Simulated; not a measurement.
The calculation used DFT PBE, scalar-relativistic, plane waves, PAW. All cells share a 420 eV cutoff and Γ-centred k meshes spaced at most about 0.3 Å⁻¹ (about 0.25 or finer for metals, 2π included). No spin polarisation.

Each guess is relaxed in cell and atoms at zero pressure, on a coarse mesh first where it starts far from rest and then on a converged one. The steps can't lower the symmetry of the start, but it can rise. Energies are static (0 K, no zero-point motion).

This guess for SbRh isn't its lowest structure:

```xyz
2
Lattice="3.1066 0.0000 0.0000 0.0000 3.1066 0.0000 0.0000 0.0000 4.3934" Properties=species:S:1:pos:R:3 pbc="T T T"
Sb    1.5533    1.5533    2.1967
Rh    0.0000    0.0000    0.0000
```

Task: Where does the relaxation end?

Result: P4/mmm at 21.2 Å³/atom → Pm-3m (caesium chloride type) at 18.1 Å³/atom. Conventional cell: a = 3.309 Å. Sb is surrounded by 8 Rh at 2.87 Å and 6 Sb at 3.31 Å; Rh has 8 Sb at 2.87 Å and 6 Rh at 3.31 Å.

```cif
data_structure
_symmetry_space_group_name_H-M 'Pm-3m'
_symmetry_Int_Tables_number 221
_cell_length_a 3.3092
_cell_length_b 3.3092
_cell_length_c 3.3092
_cell_angle_alpha 90.000
_cell_angle_beta 90.000
_cell_angle_gamma 90.000
_cell_volume 36.24
loop_
_atom_site_label
_atom_site_type_symbol
_atom_site_symmetry_multiplicity
_atom_site_Wyckoff_symbol
_atom_site_fract_x
_atom_site_fract_y
_atom_site_fract_z
_atom_site_occupancy
Sb1 Sb 1 b 0.50000 0.50000 0.50000 1
Rh1 Rh 1 a 0.00000 0.00000 0.00000 1
```

Task: Compare it with the lowest SbRh structure at this level.

Result: It lies 0.34 eV/atom above the lowest of the 5 forms computed, a structure that the Crystallography Open Database (COD) lists, of the MnP type. Space group Pnma (No. 62), orthorhombic, a = 6.037 Å, b = 3.921 Å, c = 6.424 Å. Sb is surrounded by 6 Rh at 2.62–2.80 Å; around Rh lie 6 Sb at 2.62–2.80 Å and 4 Rh at 3.10–3.18 Å. That form has 19.0 Å³/atom and no gap on its mesh, nor has the guess's end. Counting Sb atoms around Rh (those within 1.25 times the shortest such distance or 1.15 times the sum of covalent radii), the guess's end has Rh 8 and the lowest form has Rh 6.

These runs have no spin–orbit coupling, which can matter for Sb. Some structure types and database cells were kept out of the candidates from the start, so a known form may be missing.
